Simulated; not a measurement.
Runs of the program on HgSe. It takes space group F-43m (No. 216, cubic). The conventional cell has a = 6.078 Å, b = 6.078 Å, c = 6.078 Å, α = 90.00°, β = 90.00°, γ = 90.00°. Hg (site symmetry -43m) is surrounded by 4 Se at 2.63 Å. Around Se (site symmetry -43m) lie 4 Hg at 2.63 Å.

```tsv
task	level	potentials or basis	spin	cell	k mesh	cutoff (eV)	pressure (GPa)	relaxed volume (Å³/atom)
relaxation of cell and atoms	PBE	all-electron LAPW, relativistic spinors	SOC, no magnetisation	relaxed	6 × 6 × 6	-	0.0	(a)
relaxation of cell and atoms	LDA	all-electron LAPW, scalar-relativistic	off	relaxed	8 × 8 × 8	-	0.0	27.87
relaxation of cell and atoms	revPBE	all-electron LAPW, scalar-relativistic	off	relaxed	8 × 8 × 8	-	0.0	(b)
relaxation of cell and atoms	PBEsol	all-electron LAPW, scalar-relativistic	off	relaxed	8 × 8 × 8	-	0.0	28.86
band structure	PBE	all-electron LAPW, scalar-relativistic	off	as given	6 × 6 × 6	278	4.8	-
relaxation of cell and atoms	RPBE	all-electron LAPW, scalar-relativistic	off	relaxed	8 × 8 × 8	-	0.0	32.07
band structure	PBE	all-electron LAPW, relativistic spinors	SOC, no magnetisation	as given	6 × 6 × 6	278	4.2	-
relaxation of cell and atoms	BLYP	all-electron LAPW, scalar-relativistic	off	relaxed	8 × 8 × 8	-	0.0	33.03
relaxation of cell and atoms	PBE	all-electron LAPW, scalar-relativistic	off	relaxed	8 × 8 × 8	-	0.0	30.66
relaxation of cell and atoms	PBE	all-electron LAPW, scalar-relativistic	off	relaxed	6 × 6 × 6	-	0.0	30.69
```

Alike in all rows: smearing fermi-dirac 0.05 eV; basis error allowed 0.001 eV/atom.

Q: Estimate the missing entries.

A: (a) 30.34; (b) 31.67.

Caveats: the k mesh is thin for a metal, which can move the energy by tens of meV per atom (some runs); the volume moved by over 15 % (some runs).

Cost: 10 timed runs behind this (inputs of 2 atoms) needed 21 s to 3.6 min of wall time each (median 68 s), on one thread of Arm Neoverse V2. For example: PBE band structure, 21 s; PBE cell relaxation (2 runs), 40 to 66 s each; PBEsol cell relaxation, 54 s; RPBE cell relaxation, 70 s; BLYP cell relaxation, 73 s; PBE cell relaxation with spin-orbit coupling, 3.6 min. Each time covers all that its run computed. The hosts were shared, so the times are rough. The program was a development build.
